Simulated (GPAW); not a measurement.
Input of a GPAW 26.7.0 run:

The input run.py:

```python
from ase.filters import FrechetCellFilter
from ase.io import read, write
from ase.optimize import BFGS
from gpaw import GPAW, PW

atoms = read('POSCAR')

calc = GPAW(mode=PW(600),
            xc='MGGA_X_REVTPSS+MGGA_C_REVTPSS',
            kpts={'size': (6, 6, 3), 'gamma': True},
            occupations={'name': 'fermi-dirac', 'width': 0.05},
            nbands=31,
            convergence={'density': 1e-06, 'energy': 1e-06, 'eigenstates': 1e-10},
            eigensolver='davidson',
            maxiter=150,
            txt='gpaw.txt')
atoms.calc = calc
opt = BFGS(FrechetCellFilter(atoms), trajectory='relax.traj', logfile='-')
done = opt.run(fmax=0.02, steps=60)
calc.write('gs.gpw')
write('result.traj', atoms)
print('Converged:', done)
print('Cell:', atoms.cell.cellpar().round(4))
print('Volume:', round(atoms.get_volume(), 4))
print(atoms.get_scaled_positions().round(5))
```

The input POSCAR:

```
ZnS
1.0
    3.8110000000      0.0000000000      0.0000000000
   -1.9055000000      3.3004228138      0.0000000000
    0.0000000000      0.0000000000      6.2340000000
Zn S
2 2
Direct
    0.6666666667      0.3333333333      0.5000000000
    0.3333333333      0.6666666667      0.0000000000
    0.6666666667      0.3333333333      0.8850000000
    0.3333333333      0.6666666667      0.3850000000
```

Potentials or basis: GPAW PAW data sets (gpaw-data 1.2.1), pw.

Launch:

```bash
$ OMP_NUM_THREADS=1 python run.py
```

Problem. Predict the relaxed volume.

Solution. 19.92 Å³/atom.

Problem. What does it give for the relaxed cell?

Solution. a = 3.835 Å, b = 3.835 Å, c = 6.257 Å, α = 90.00°, β = 90.00°, γ = 120.00°.

Problem. Predict the space group after relaxing (to 0.05 Å).

Solution. P6_3mc (No. 186).

The path:
```csv
step,energy change (eV),largest force (eV/Å),pressure (GPa),volume (Å³)
1,0.0000,0.3154,1.29,78.41
2,-0.0070,0.2685,1.12,78.54
3,-0.0243,0.0261,0.29,79.31
4,-0.0245,0.0015,0.30,79.29
5,-0.0247,0.0102,0.26,79.34
6,-0.0252,0.0239,0.07,79.54
7,-0.0254,0.0188,-0.06,79.68
```

Caveat: the real-space grid changes only in steps as the cell moves; the PAW data sets were made with another functional, which shifts forces and pressure a little. Zero-point motion and thermal expansion aren't in these numbers.

Cost: the revTPSS cell relaxation behind this (4 atoms in its input) needed 17 min of wall time on one thread of Arm Neoverse V1. The host was shared with other jobs.
